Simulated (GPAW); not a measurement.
Ti3Nb in GPAW: the effect of strain hydrostatic

The system is Ti3Nb.

```xyz
4
Lattice="3.9681 0.0000 0.0000 0.0000 3.9681 0.0000 0.0000 0.0000 3.9681" Properties=species:S:1:pos:R:3 pbc="T T T"
Nb    0.0000    0.0000    0.0000
Ti    1.9840    1.9840    0.0000
Ti    1.9840    0.0000    1.9840
Ti    0.0000    1.9840    1.9840
```

The cell comes from a database or a generator and needn't be the stable form of this composition.

Alike in all runs:

| Quantity | Value |
| --- | --- |
| Program | GPAW 26.7.0 |
| Task | single point |
| Functional | PBEsol |
| Potentials or basis | PAW data sets generated in the run's folder for this functional |
| Cutoff | 600 eV |
| Basis | pw |
| k mesh | 7 × 7 × 7 |
| Occupations | fermi-dirac, width 0.05 eV |
| Spin | no spin polarisation |
| Maxiter | 150 |

Q: One run gave: pressure -8.6 GPa. Which strain hydrostatic did it use?
A. 0
B. -0.04
C. 0.01
D. -0.02
E. -0.01

A: C.

| strain hydrostatic | pressure (GPa) |
| --- | --- |
| -0.04 | 11.7 |
| -0.02 | 2.1 |
| -0.01 | -1.9 |
| 0 | -5.4 |
| 0.01 | -8.6 |
| 0.02 | -11.3 |
| 0.04 | -16.0 |

Caveats: the density grid can change from cell to cell, which puts small steps into energies and stress.

Time and hardware: 7 timed runs behind this (PBEsol single point; inputs of 4 atoms) took 28 to 41 s of wall time each (median 30 s), on one thread of AMD EPYC 7R13 (Zen 3). The hosts were shared with other jobs.
